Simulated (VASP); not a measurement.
The system is SrHg.

```
CELL_PARAMETERS angstrom
3.95500 0.00000 0.00000
0.00000 3.95500 0.00000
0.00000 0.00000 3.95500
ATOMIC_POSITIONS crystal
Sr 0.50000 0.50000 0.50000
Hg 0.00000 0.00000 0.00000
```

Base run:

- Program: VASP 6.6.1
- Functional: r2SCAN
- Potentials or basis: VASP PAW PBE potentials, release 64 (Sr_sv, Hg)
- Cutoff: 520 eV
- k mesh: 10 × 10 × 10
- Occupations: fermi-dirac, width 0.05 eV
- Spin: no spin polarisation

Its results: band gap on the k mesh none (metal or under the smearing width); pressure 0.5 GPa.

Task: The run is repeated on the same cell with these changes: functional from r2SCAN to PBE; further incar settings from ALGO = Normal; EDIFF = 1e-07; NBANDS = 18 to ALGO = Normal; EDIFF = 1e-06; NBANDS = 18. What comes out?

Result: Band gap on the k mesh none (metal or under the smearing width); pressure 1.5 GPa.

Caveats: the PAW data sets were made with another functional, which shifts forces and pressure a little (some runs).

Wall times with 2 atoms in the input: PBE single point, 29 s; r2SCAN single point, 2.2 min. They ran on one MPI rank of Intel Xeon Platinum 8559C (Emerald Rapids). Launch command: `mpirun -np 1 vasp_std > vasp.out`. The times give a sense of scale, and aren't a controlled comparison. The hosts were shared with other jobs.
